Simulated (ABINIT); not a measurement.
Runs of ABINIT 10.8.3 (patched build) on TiPt3. The structure is cubic, space group Pm-3m (No. 221). The conventional cell has a = 3.897 Å, b = 3.897 Å, c = 3.897 Å, α = 90.00°, β = 90.00°, γ = 90.00°. Pt (site symmetry 4/mmm) has 8 Pt at 2.76 Å and 4 Ti at 2.76 Å as nearest neighbours. Ti (site symmetry m-3m) is surrounded by 12 Pt at 2.76 Å. 

| task | level | potentials or basis | cell | cutoff (eV) | smearing | fine-grid cutoff | cutoff smearing ecutsm (Ha) | cell freedom (optcell) | optimiser (ionmov) | force stop (Ha/bohr) | gap on the mesh (eV) | pressure (GPa) |
| --- | --- | --- | --- | --- | --- | --- | --- | --- | --- | --- | --- | --- |
| positron lifetime | PBE | JTH PAW PBE v2.0 | as given | 354 | fermi-dirac 0.1 eV | 707.496 eV | - | - | - | - | none | 9.5 |
| positron lifetime | PBEsol | JTH PAW PBE v2.0 | cell relaxed at zero pressure by an earlier run | 435 | fermi-dirac 0.2 eV | 870.764 eV | 0.5 | - | - | - | none | (a) |
| positron lifetime | LDA | JTH PAW LDA v2.0 | as given | 354 | fermi-dirac 0.2 eV | 707.496 eV | - | - | - | - | none | -5.6 |
| relaxation of cell and atoms | PBEsol | JTH PAW PBE v2.0 | relaxed | 435 | fermi-dirac 0.05 eV | 870.764 eV | 0.5 | 2 | 2 | 2e-05 | none | 0.0 |

Alike in all rows: no spin polarisation; k mesh 5 × 5 × 5.

Fill in the values left out.

(a) 0.2.

Caveats: the PAW basis is incomplete for the positron (some runs); the PAW data sets were made with another functional, which shifts forces and pressure a little (some runs).

A k mesh can miss the band edges, and the runs leave out spin-orbit coupling on Pt.

A gap of «none» marks a metal or a gap under the smearing width.

Timing: 4 timed runs behind this (inputs of 4 atoms) needed 21 s to 2.4 min of wall time each, on one thread of Arm Neoverse V1. Among them: PBEsol cell relaxation, 2.4 min. Launch command: `abinit run.abi > log 2>&1`. The hosts were shared, so the times are rough.
